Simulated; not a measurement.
A 2-atom cell of CdTe started from a crystallographic database, relaxed with r2SCAN, was run under altered settings. All numbers are computed, without spin polarisation but where a row says otherwise.

```xyz
2
Lattice="0.0000 3.2799 3.2799 3.2799 0.0000 3.2799 3.2799 3.2799 0.0000" Properties=species:S:1:pos:R:3 pbc="T T T"
Cd    0.0000    0.0000    0.0000
Te    1.6400    1.6400    1.6400
```

The base run's other keys:
```yaml
kpoints:
  mp_grid: { grid: [4, 4, 4] }
hamiltonian:
  xc: pbesol
scf:
  occupations: { method: fixed }
  n_extra_bands: 4
```

It takes 6 iterations with 1411 plane waves at 420 eV and 8 k points, and leaves a mean stress of -1.03 GPa. The gap over this mesh is 0.540 eV.

Outcomes, with energy and stress as changes against the base:

| setting | outcome | ΔF (meV/atom) | Δ mean stress (GPa) | gap on the mesh (eV) | iterations |
| --- | --- | --- | --- | --- | --- |
| basis.ecutrho_ratio: 8 | converged | 0.0 | 0.00 | 0.540 | 6 |
| scf.mixing.beta: 1.9 | refused | – | – | – | – |
| kpoints.mp_grid.grid: [3, 3, 3] | converged | +93 | +0.58 | 0.511 | 6 |
| hamiltonian.dispersion: d4 | converged | -207 | -0.91 | 0.540 | 6 |
| scf.mixing.preconditioner: resta | converged | 0.0 | 0.00 | 0.540 | 7 |
| scf.mixing.ndim: 1 | converged | 0.0 | 0.00 | 0.540 | 20 |
| kpoints.mp_grid.grid: [8, 8, 1] | converged, warned | +804 | +4.97 | 0.394 | 7 |
| hamiltonian.pseudopotentials: ultrasoft | refused | – | – | – | – |
| scf.n_extra_bands: 1 | converged | 0.0 | 0.00 | 0.540 | 6 |
| basis.ecutwfc: 500 | converged | -1.1 | 0.00 | 0.540 | 6 |
| scf.mixing.ndim: 2 | converged | 0.0 | 0.00 | 0.540 | 7 |
| hamiltonian.xc: lda | converged | – | -1.50 | 0.384 | 6 |
| hamiltonian.xc: b3pw | refused | – | – | – | – |

A dash marks a value that wasn't obtained or can't be compared. Stress is positive in compression. Its mean hides that meshes of lower symmetry stress the axes unequally.

- scf.mixing.beta: 1.9. The input is refused before any iteration. Error: invalid value for `scf.mixing.beta`: must be finite and in (0, 1]; got 1.9
- kpoints.mp_grid.grid: [3, 3, 3]. The free energy moves by +93 meV an atom, the mean stress by +0.58 GPa and the gap on the mesh by -0.028 eV (to 0.511). The mesh is too coarse.
- hamiltonian.dispersion: d4. The free energy moves by -207 meV an atom, the mean stress by -0.91 GPa and the gap on the mesh by 0.000 eV (to 0.540). A pairwise correction adds to energy, forces and stress and leaves the bands alone.
- kpoints.mp_grid.grid: [8, 8, 1]. The free energy moves by +804 meV an atom, the mean stress by +4.97 GPa and the gap on the mesh by -0.145 eV (to 0.394). The mesh breaks the crystal's symmetry, so the stress, and any force that symmetry no longer fixes, lose it too. The mesh is too coarse. Warned: symmetry narrowed by mesh.
- hamiltonian.pseudopotentials: ultrasoft. It is rejected at once. Error: YAML parse error: line 13 column 29: unknown variant `uspp`, expected one of nc, nc_fr, paw, paw_fr, all_electron
- hamiltonian.xc: lda. The mean stress moves by -1.50 GPa and the gap on the mesh by -0.155 eV (to 0.384). It's another functional on the same cell, so totals aren't comparable.
- hamiltonian.xc: b3pw. The program doesn't start. Error: YAML parse error: line 12 column 7: hamiltonian.xc: unknown variant `b3pw`, expected one of […]

Within 1 meV an atom, 0.1 GPa and 0.005 eV of the base stay: basis.ecutrho_ratio: 8; scf.mixing.preconditioner: resta; scf.mixing.ndim: 1; scf.n_extra_bands: 1; scf.mixing.ndim: 2.

Spin-orbit coupling is left out, which matters wherever the heavy atoms make up the band edges.

Run times: 11 of the runs behind this (inputs of 2 atoms) needed 0.72 to 1.8 s of wall time each (median 0.94 s), on 4 threads (processor not recorded). Among them: PBEsol single point, 0.92 s. Launch command: `dft run input.yaml --threads 4 --pin off --max-ram 3686MiB --backend cpu --events-out ev --progress --plain --runs-dir out`. The program was a development build.
